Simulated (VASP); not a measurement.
A run of VASP 6.6.1 is set up as follows.

File INCAR:

```
SYSTEM = Rb2S
  ALGO = Normal
  EDIFF = 1E-6
  ENCUT = 520
  GGA = PE
  ISIF = 2
  ISMEAR = 0
  LASPH = .TRUE.
  LCHARG = .FALSE.
  LREAL = .FALSE.
  LWAVE = .FALSE.
  NBANDS = 19
  NELM = 100
  PREC = Accurate
  SIGMA = 0.1
```

Contents of KPOINTS:

```
k-points
0
G
  4 4 4
  0 0 0
```

The input POSCAR:

```
Rb2S
1.0
    0.0000000000      3.8901852252      3.8901852252
    3.8901852252      0.0000000000      3.8901852252
    3.8901852252      3.8901852252      0.0000000000
Rb S
2 1
Direct
    0.2500000000      0.2500000000      0.2500000000
    0.7500000000      0.7500000000      0.7500000000
    0.0000000000      0.0000000000      0.0000000000
```

Potentials or basis: VASP PAW PBE potentials, release 64 (Rb_sv, S).

Run with:

```bash
$ cat potpaw_PBE.64/Rb_sv/POTCAR potpaw_PBE.64/S/POTCAR > POTCAR
$ mpirun -np 1 vasp_std > vasp.out
```

Q: What does it give for the pressure?

A: 0.4 GPa.

Q: Predict the band gap on the k mesh.

A: 2.01 eV, indirect (least direct gap 2.37 eV).

A k mesh can miss the band edges.

The PBE single point behind this (3 atoms in its input) needed 15 s on one MPI rank of Intel Xeon 6975P-C (Granite Rapids). The host was shared with other jobs, which can slow a run.
